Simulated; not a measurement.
## CaF2 with potassium replacing Ca: gradients before and after relaxing the atoms

Start: a supercell of CaF2 (fluorite type, Fm-3m) built from a refined structure from the COD, with all atoms left at the host's positions.

```
CELL_PARAMETERS angstrom
0.00000 5.46200 5.46200
5.46200 0.00000 5.46200
5.46200 5.46200 0.00000
ATOMIC_POSITIONS crystal
K 0.00000 0.00000 0.00000
Ca 0.00000 0.00000 0.50000
Ca 0.00000 0.50000 0.00000
Ca 0.00000 0.50000 0.50000
Ca 0.50000 0.00000 0.00000
Ca 0.50000 0.00000 0.50000
Ca 0.50000 0.50000 0.00000
Ca 0.50000 0.50000 0.50000
F 0.12500 0.12500 0.12500
F 0.12500 0.12500 0.62500
F 0.12500 0.62500 0.12500
F 0.12500 0.62500 0.62500
F 0.62500 0.12500 0.12500
F 0.62500 0.12500 0.62500
F 0.62500 0.62500 0.12500
F 0.62500 0.62500 0.62500
F 0.37500 0.37500 0.37500
F 0.37500 0.37500 0.87500
F 0.37500 0.87500 0.37500
F 0.37500 0.87500 0.87500
F 0.87500 0.37500 0.37500
F 0.87500 0.37500 0.87500
F 0.87500 0.87500 0.37500
F 0.87500 0.87500 0.87500
```

Atom numbers follow the list; atoms alike are taken as one site, whose name carries the number of the first.

Level of theory: DFT, PBE, plane waves and PAW, scalar-relativistic, 420 eV cutoff, Γ-centred 3×3×3 k-points, Fermi–Dirac smearing 0.01 eV, cell charge -1.

The largest force at the start is 1.4 eV/Å. Relaxing the ions at fixed cell moves them by 0.169 Å at most (atom 9, F) and 0.102 Å rms. End positions:

```
CELL_PARAMETERS angstrom
0.00000 5.46200 5.46200
5.46200 0.00000 5.46200
5.46200 5.46200 0.00000
ATOMIC_POSITIONS crystal
K 0.00000 0.00000 0.00000
Ca 0.00000 0.00000 0.50000
Ca 0.00000 0.50000 0.00000
Ca 0.00000 0.50000 0.50000
Ca 0.50000 0.00000 0.00000
Ca 0.50000 0.00000 0.50000
Ca 0.50000 0.50000 0.00000
Ca 0.50000 0.50000 0.50000
F 0.13392 0.13392 0.13392
F 0.13392 0.13392 0.59823
F 0.13392 0.59823 0.13392
F 0.13337 0.62221 0.62221
F 0.59823 0.13392 0.13392
F 0.62221 0.13337 0.62221
F 0.62221 0.62221 0.13337
F 0.62221 0.62221 0.62221
F 0.37779 0.37779 0.37779
F 0.37779 0.37779 0.86663
F 0.37779 0.86663 0.37779
F 0.40177 0.86608 0.86608
F 0.86663 0.37779 0.37779
F 0.86608 0.40177 0.86608
F 0.86608 0.86608 0.40177
F 0.86608 0.86608 0.86608
```

```
site  atom  moved (Å)             first shell before              first shell after  V_zz before (10²¹ V/m²)  η before
   K     1      0.000                  8 F at 2.37 Å                  8 F at 2.53 Å                     0.00         –
 Ca2     2      0.000                  8 F at 2.37 Å             8 F at 2.31–2.38 Å                     0.71      0.91
  F9     9      0.169  1 K at 2.37 Å, 3 Ca at 2.37 Å  3 Ca at 2.31 Å, 1 K at 2.53 Å                    -2.41      0.00
 F12    12      0.053                 4 Ca at 2.37 Å            4 Ca at 2.31–2.38 Å                     0.13      0.00
```

**Question.** How do the gradients change?

**Answer.** 

| site | atom | V_zz after | η after | change of V_zz |
| --- | --- | --- | --- | --- |
| K | 1 | 0.00 | – | 0.00 |
| Ca2 | 2 | 1.11 | 0.80 | +0.40 |
| F9 | 9 | -1.84 | 0.00 | +0.57 |
| F12 | 12 | -0.61 | 0.00 | -0.74 |

The largest change of V_zz is on F12, from 0.13 to -0.61. In per cent, |V_zz| changes by +57 on Ca, -24 on F (all sites that start above 0.5). On Ca2 V_xx and V_yy change places (or their axes turn by over 50°), so the two values of η hide a larger change. V_zz changes sign on F12 (same axis). Other sites without a gradient aren't listed.

The defect repeats with the cell of 24 atoms, so it feels its images: sites between two images don't show the values beside a lone defect, and zeros or small values of η there can come from the images' arrangement. A uniform background compensates the cell's charge.
Before: The neighbours have not yet relaxed around the defect (largest force 1.4 eV/Å), so a real crystal will differ.
After: The relaxation keeps the site symmetry m-3m of the start, so the impurity can't leave its site; a start off the site could end lower.

Of two timed runs behind this (inputs of 24 atoms), the shorter took 22 s of wall time and the longer 45 s, on one thread of Arm Neoverse V1. Launch command: `dft run input.yaml --threads 1 --pin off --max-ram 3072MiB --backend cpu --events-out ev --progress --plain --runs-dir out`. The machines were shared, and the program was a development build.
